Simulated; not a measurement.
**TaC (Fm-3m): equation of state with a fit in Python**

Where is the equilibrium volume of TaC (Fm-3m), and how stiff is it? Aim: an equation of state with a fit, for TaC (Fm-3m), run from a script.

The COD entry's cell or inner coordinates are ideal or old and differ from later refinements, so a difference from it is no clean test against experiment.

All numbers are computed with the Python package of the program. Level of theory: DFT PBE, plane waves, PAW.

## Step 1: Starting point

The structure is cubic, space group Fm-3m (No. 225). Conventional cell: a = 4.446 Å, b = 4.446 Å, c = 4.446 Å, α = 90.00°, β = 90.00°, γ = 90.00°. Around Ta (site symmetry m-3m) lie 6 C at 2.22 Å. C (site symmetry m-3m) is surrounded by 6 Ta at 2.22 Å.

The script holds or builds the structure itself.

## Step 2: The code

File run_eos.py:

```python
"""Equation of state of TaC."""

import dft as az
import numpy as np
from pymatgen.analysis.eos import EOS

params = {
    "filling": "cold",
    "scf_tol": 1e-09,
    "cutoff": 500,
    "kmesh": (11, 11, 11),
}

VECTORS = np.array([
    [0.0, 2.223, 2.223],
    [2.223, 0.0, 2.223],
    [2.223, 2.223, 0.0],
])
SITES = [
    ("Ta", (0.0, 0.0, 0.0)),
    ("C", (0.5, 0.5, 0.5)),
]


def crystal_on(cell):
    crystal = az.Crystal(lattice=az.Lattice.of(cell))
    for symbol, position in SITES:
        crystal = crystal.atom(symbol, position)
    return crystal

# uniform scaling of the cell
volumes, energies = [], []
for scale in np.linspace(0.9, 1.1, 9):
    cell = VECTORS * scale ** (1 / 3)
    model = crystal_on(cell).calculation()
    model = model.functional(az.Functional.PBE)
    model = model.occupations(params["filling"]).scf(tolerance=params["scf_tol"])
    model = model.basis(params["cutoff"])
    model = model.kpoints(*params["kmesh"])
    report = model.run(threads=1).report
    volumes.append(abs(np.linalg.det(cell)) / len(SITES))
    energies.append(report["free_energy_ev"] / len(SITES))
    print(f"V = {volumes[-1]:8.4f} A^3/atom  F = {energies[-1]:.5f} eV/atom")

for form in ["vinet", "birch_murnaghan"]:
    fit = EOS(eos_name=form).fit(volumes, energies)
    print(f"{form:18s} V0 {fit.v0:8.4f} A^3/atom  B0 {fit.b0_GPa:7.1f} GPa  B1 {fit.b1:5.2f}")
```

## Step 3: What the engine is handed

The engine receives this input (first run):

```yaml
crystal:
  lattice:
    - [0.0, 2.146282901978315, 2.146282901978315]
    - [2.146282901978315, 0.0, 2.146282901978315]
    - [2.146282901978315, 2.146282901978315, 0.0]
  atoms:
    - { symbol: Ta, position: [0.0, 0.0, 0.0] }
    - { symbol: C, position: [0.5, 0.5, 0.5] }
basis:
  ecutwfc: 500.0
kpoints:
  mp_grid:
    grid: [11, 11, 11]
hamiltonian:
  xc: pbe
scf:
  convergence:
    dr2_threshold: 1.0e-09
  occupations:
    method: cold
```

## Step 4: Running it

On the command line:

```sh
> python run_eos.py
```

What it wrote:

```text
V =   9.8869 A^3/atom  F = -5091.99942 eV/atom
V =  10.1616 A^3/atom  F = -5092.07760 eV/atom
V =  10.4362 A^3/atom  F = -5092.13357 eV/atom
V =  10.7108 A^3/atom  F = -5092.17005 eV/atom
V =  10.9855 A^3/atom  F = -5092.18936 eV/atom
V =  11.2601 A^3/atom  F = -5092.19359 eV/atom
V =  11.5347 A^3/atom  F = -5092.18453 eV/atom
V =  11.8094 A^3/atom  F = -5092.16378 eV/atom
V =  12.0840 A^3/atom  F = -5092.13274 eV/atom
vinet              V0  11.2047 A^3/atom  B0   324.1 GPa  B1  4.23
birch_murnaghan    V0  11.2051 A^3/atom  B0   323.8 GPa  B1  4.18
```

Wall time 16 s (1 thread of Arm Neoverse N1, shared host); peak memory 0.43 GiB.

## Step 5: What changed from run to run

The engine's inputs for some of the other runs:

Run 3, against run 1:

```diff
@@ -3,3 +3,3 @@
-    - [0.0, 2.146282901978315, 2.146282901978315]
-    - [2.146282901978315, 0.0, 2.146282901978315]
-    - [2.146282901978315, 2.146282901978315, 0.0]
+    - [0.0, 2.1853147536487345, 2.1853147536487345]
+    - [2.1853147536487345, 0.0, 2.1853147536487345]
+    - [2.1853147536487345, 2.1853147536487345, 0.0]
```

Run 6, against run 1:

```diff
@@ -3,3 +3,3 @@
-    - [0.0, 2.146282901978315, 2.146282901978315]
-    - [2.146282901978315, 0.0, 2.146282901978315]
-    - [2.146282901978315, 2.146282901978315, 0.0]
+    - [0.0, 2.2413727340049228, 2.2413727340049228]
+    - [2.2413727340049228, 0.0, 2.2413727340049228]
+    - [2.2413727340049228, 2.2413727340049228, 0.0]
```

Run 9, against run 1:

```diff
@@ -3,3 +3,3 @@
-    - [0.0, 2.146282901978315, 2.146282901978315]
-    - [2.146282901978315, 0.0, 2.146282901978315]
-    - [2.146282901978315, 2.146282901978315, 0.0]
+    - [0.0, 2.294758696659504, 2.294758696659504]
+    - [2.294758696659504, 0.0, 2.294758696659504]
+    - [2.294758696659504, 2.294758696659504, 0.0]
```

## Step 6: The engine's runs

One row for each of the 9 runs:

```
run  volume (Å³/atom)  energy from run 6 (meV/atom)  SCF cycles  CPU time (s)
  1             9.887                        194.17           6           1.6
  2            10.162                        115.99           6           1.4
  3            10.436                         60.01           6           1.4
  4            10.711                         23.54           6           1.4
  5            10.985                          4.22           6           1.4
  6            11.260                          0.00           6           1.4
  7            11.535                          9.06           6           1.4
  8            11.809                         29.81           7           1.6
  9            12.084                         60.84           7           1.6
```

Energies are free energies F = E - TS of the smeared occupations. 

## Step 7: Summary of results

| quantity | value |
| --- | --- |
| runs compared | 9 |
| range of energy | 194.17 meV/atom |
| lowest point, volume (Å³/atom) | 11.260 |
| equilibrium volume (fit) | 11.21 Å³/atom |
| bulk modulus (fit) | 324 GPa |

**Reading.** A third-order Birch-Murnaghan fit through the 9 points has its minimum at 11.21 Å³ an atom, 2.0 % above the typed cell, with a bulk modulus of 324 GPa and dB/dP = 4.2. From that minimum the energy rises by 194.4 meV an atom on the compressed side and 61.1 meV on the expanded side. Of the deposited cell: the entry's cell lengths or inner coordinates differ somewhat from later room-temperature determinations. Spin-orbit coupling, which matters for elements this heavy, is left out.
